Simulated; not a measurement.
KBr:

```
Br K
1.0
     0.00000    3.30000    3.30000
     3.30000    0.00000    3.30000
     3.30000    3.30000    0.00000
Br K
1 1
Direct
  0.50000 0.50000 0.50000
  0.00000 0.00000 0.00000
```

Program: an electronic-structure code. Alike in all runs: potentials or basis all-electron LAPW, scalar-relativistic; cell as given; k mesh 7 × 7 × 7; cutoff (eV) 128; basis error allowed 0.001 eV/atom.

Question: Order these runs on this cell by their band gap on the k mesh, lowest first.
A. level revPBE; spin off; smearing fermi-dirac 0.05 eV
B. level LDA; spin off; smearing fermi-dirac 0.05 eV
C. level r2SCAN+D3(BJ); spin collinear, random start; smearing fermi-dirac 0.1 eV
D. level BLYP; spin off; smearing fermi-dirac 0.05 eV

Answer: B (4.03 eV), D (4.44 eV), A (4.72 eV), C (5.08 eV).

Caveats: an odd mesh through Γ misses points on the zone boundary, where band edges often lie (some runs).

Not every run made on this cell is shown here.

Time and hardware: 4 timed runs behind this (inputs of 2 atoms) took 4 to 24 s of wall time each, on one thread of various Arm Neoverse and Intel Xeon processors. The hosts were shared with other jobs. The program was a development build.
